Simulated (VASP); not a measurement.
In2Au:

```
Au In
1.0
     0.00000    3.25100    3.25100
     3.25100    0.00000    3.25100
     3.25100    3.25100    0.00000
Au In
1 2
Cartesian
  0.0000 0.0000 0.0000
  4.8765 4.8765 4.8765
  1.6255 1.6255 1.6255
```

Program: VASP 6.6.1. Alike in all runs: task band structure; potentials or basis VASP PAW PBE potentials, release 64 (Au, In_d); cell as given; cutoff (eV) 520; smearing fermi-dirac 0.05 eV.

Order these runs on this cell by their pressure, lowest first.
A. level BLYP; spin off; k mesh 7 × 7 × 7
B. level PW91; spin off; k mesh 7 × 7 × 7
C. level PBEsol; spin SOC, no magnetisation; k mesh 5 × 5 × 5
D. level RPBE; spin off; k mesh 7 × 7 × 7

C (0.9 GPa), B (6.3 GPa), D (8.3 GPa), A (12.5 GPa).

Caveats: the PAW data sets were made with another functional, which shifts forces and pressure a little.

Timing: 4 timed runs behind this (inputs of 3 atoms) took 1.7 to 9.7 min of wall time each, on one MPI rank of Intel Xeon Platinum 8488C (Sapphire Rapids). The hosts were shared, so the times are rough.
